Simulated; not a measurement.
# BaMn2P2 (I4/mmm): a series of runs, part 2 of 2

### 4 Relaxation of cell and atoms, RPBE+D3(BJ), collinear spin, ferromagnetic start

Input file input.yaml:

```yaml
crystal:
  lattice:
    - [-2.0185, 2.0185, 6.5305]
    - [2.0185, -2.0185, 6.5305]
    - [2.0185, 2.0185, -6.5305]
  atoms:
    - { symbol: Ba, position: [0.0, 0.0, 0.0] }
    - { symbol: Mn, position: [0.25, 0.75, 0.5], spin: 4.0 }
    - { symbol: Mn, position: [0.75, 0.25, 0.5], spin: 4.0 }
    - { symbol: P, position: [0.643, 0.643, 0.0] }
    - { symbol: P, position: [0.357, 0.357, 0.0] }
hamiltonian:
  xc: rpbe
  pseudopotentials: { kind: paw }
  dispersion: d3bj
magnetization:
  spin_polarized: true
kpoints:
  mp_grid: { grid: [9, 9, 9] }
scf:
  occupations: { method: fermi_dirac, width: 0.05 }
output:
  forces: true
  stress: true
  write_density: true
  write_potential: true
  elf: true
  volumetric_format: npy
relax:
  f_tol: 0.01
  max_steps: 40
  cell: { stress_tol: 0.05 }
```

Potentials or basis: built-in PAW.

Launch:

```
> dft run input.yaml --threads 2 --pin off --max-ram 5632MiB --backend cpu --events-out ev --progress --plain --runs-dir out
```

What it wrote:

```text
Warning: RAYON_NUM_THREADS=2 ignored (pool sized by the plan → 2); use --threads N
basis.fft_grid_basis auto: the FFT boxes are laid along the combinations [[1, -1, 0], [0, 1, 0], [1, 0, 1]] of the cell's own vectors, 5.709, 7.127 and 4.037 Å long. The dense box has 40×48×27 points. Along the cell's own vectors, as sized, it would have 48×48×48, 2.13 times as many. Of the 16 symmetry operations that the crystal satisfies within crystal.symmetry.tolerance (time reversal apart; of a slab, those that keep its plane) the dense box along the cell's own vectors carries 16, and the one as laid loses 14 of those. basis.fft_grid_basis: typed keeps the cell's own vectors: state it where this run's energies or levels are differenced outside the engine with another run's, or held beside a run that keeps those vectors. Those combinations have planes normal to reciprocal vector 3, as the cell's own vectors have. Each planar average written beside output.write_density, output.write_potential has a row for each plane of the box: 27. The volumetric files lie along those combinations, not along the cell's own vectors: a cube or XSF file states them, and fields.json those of NumPy files.
Engine: dft, x86_64-unknown-linux-gnu
Pseudopotentials: kind: paw
Pseudopotential: Ba, paw, valence charge 10, recommended cutoff 420 eV (normal), Ba.paw
Pseudopotential: Mn, paw, valence charge 15, recommended cutoff 420 eV (normal), Mn.paw
Pseudopotential: P, paw, valence charge 5, recommended cutoff 420 eV (normal), P.paw
Functional definition: RPBE
  parameter kappa = 0.804
  parameter beta = 0.06672455060314922
  exchange = rpbe_x(kappa = kappa, mu = beta*pi^2/3)
  correlation = pbe_c(beta = beta)
[... 324 lines left out ...]
  k-point 1 ↑: bands = ["-62.9818", "-62.9457", "-31.8333", "-31.8067", "-31.6734", "-31.6704", "-31.6463", "-31.6297", "-10.2607", "3.1284", "3.5686", "4.2926", "5.0455", "6.4053", "10.1756", "11.9587", "12.4408", "12.6150", "12.8658", "13.5267", "14.1013", "15.3783", "15.6943", "15.8772", "15.9488", "16.0192", "16.6857", "17.6451", "18.0238", "19.3700", "21.4437", "21.9331", "22.3169", "22.6203", "22.6443"]
  k-point 2 ↑: bands = ["-62.9758", "-62.9518", "-31.8418", "-31.7475", "-31.7359", "-31.6633", "-31.6409", "-31.6359", "-10.1750", "2.6902", "3.8292", "3.9433", "5.7562", "6.1477", "10.3434", "11.4296", "11.7635", "12.9476", "12.9476", "13.8345", "14.2812", "15.2325", "15.3294", "15.5574", "15.7515", "15.7880", "17.0792", "17.5405", "17.7867", "20.1099", "20.6252", "21.5684", "21.6666", "23.0472", "23.2672"]
  k-point 74 ↓: bands = ["-62.1833", "-62.1436", "-31.0911", "-31.0904", "-30.9146", "-30.9139", "-30.7840", "-30.7386", "-10.2647", "2.2893", "3.8087", "4.4937", "5.4927", "6.5904", "11.0051", "12.1530", "12.3122", "13.1561", "13.2407", "13.2602", "13.7468", "14.7263", "16.2014", "16.8563", "17.2889", "17.6421", "18.2263", "18.6638", "18.9758", "19.8516", "20.5877", "20.6698", "20.7542", "21.6644", "22.4558"]
--- Relaxed structure (14 steps of the walk, 12 accepted, 1 SCFs on fresh bases) ---
  F+E_penalty+E_count = -15299.28552315 eV   max|allowed force component| = 1.209e-3 eV/Å   (the final SCF, on the basis selected at the relaxed cell)
  cell:  # Å, volume = 71.0324 Å³
    - [-1.8986789639569106, 1.8986789639569106, 4.925986217298943]
    - [1.8986789639569106, -1.8986789639569106, 4.925986217298943]
    - [1.8986789639569106, 1.8986789639569106, -4.925986217298943]
  atoms:
    - { symbol: Ba, position: [9.629236046881427e-20, 9.629236046881487e-20, 9.750109794008952e-35] }
    - { symbol: Mn, position: [0.24999999999999994, 0.7500000000000001, 0.5000000000000001] }
    - { symbol: Mn, position: [0.7500000000000001, 0.24999999999999994, 0.5000000000000001] }
    - { symbol: P, position: [0.6408385178691297, 0.6408385178691297, -8.69422795010028e-34] }
    - { symbol: P, position: [0.35916148213087046, 0.35916148213087046, -1.5531113540049835e-33] }
```

It took 10 min on 2 threads of Intel Xeon at 2.50GHz (Skylake/Cascade Lake), shared host; peak memory 0.76 GiB.

What came out:

```
Free energy                            : -15299.2855 eV
Relaxed volume                         : 14.21 Å³/atom
Relaxed cell                           : a = 5.610 Å, b = 5.610 Å, c = 5.610 Å, α = 140.44°, β = 140.44°, γ = 57.19°
Space group after relaxing (to 0.05 Å) : I4/mmm (No. 139)
Energy gained by relaxing              : 720.7 meV/atom
Ionic steps                            : 13
Pressure after relaxing                : 0.0 GPa
Band gap on the k mesh                 : none (metal or under the smearing width)
Net moment                             : 1.41 μB per cell
Absolute moment                        : 1.68 μB per cell
Site moments                           : Ba -0.01; Mn +0.69; P -0.03 μB
```

The path:
```
step  energy change (eV)  largest force (eV/Å)  volume (Å³)
   1              0.0000                0.8401       106.43
   2             -2.0473                1.1552        92.05
   3             -3.3597                0.4640        79.61
   4             -3.4811                0.5184        72.18
   5             -3.5323                0.0003        74.69
   6             -3.5424                0.0184        74.21
   7             -3.5599                0.0340        73.07
   8             -3.5932                0.0492        72.04
   9             -3.6068                0.0268        71.36
  10             -3.6075                0.0292        71.01
  11             -3.6076                0.0043        71.01
  12             -3.6077                0.0001        71.03
  13             -3.6033                0.0012        71.03
```

Final structure:
```
CELL_PARAMETERS angstrom
-1.89868 1.89868 4.92599
1.89868 -1.89868 4.92599
1.89868 1.89868 -4.92599
ATOMIC_POSITIONS crystal
Ba 0.00000 0.00000 0.00000
Mn 0.25000 0.75000 0.50000
Mn 0.75000 0.25000 0.50000
P 0.64084 0.64084 0.00000
P 0.35916 0.35916 0.00000
```

Levels at points of the mesh, in eV from the Fermi level:
Spin up:
```
           k point  band 22  band 23  band 24  band 25  band 26  band 27  band 28  band 29  band 30  band 31
(0.00, 0.00, 0.00)    -0.90    -0.62    -0.39    -0.31    -0.31     0.18     1.19     2.55     2.55     4.96
```
Spin down:
```
           k point  band 21  band 22  band 23  band 24  band 25  band 26  band 27  band 28
(0.00, 0.00, 0.00)    -2.35    -0.54    -0.28    -0.24     0.52     0.52     0.76     1.71
```

Caveat: the volume moved by over 15 %; the plane-wave basis is chosen anew once the cell has moved, so the energies of steps on either side of that aren't comparable; the volume moved by -33 % from the deposited cell, more than functionals usually miss; only a ferromagnetic start was run, and an antiferromagnetic order may lie lower in energy; pairwise dispersion overbinds metals, which lowers pressure and volume; the PAW data sets come from PBE, with cores solved anew for the run's functional, which leaves a small shift of forces and pressure. Spin-orbit coupling is left out, which matters for the levels of Ba.
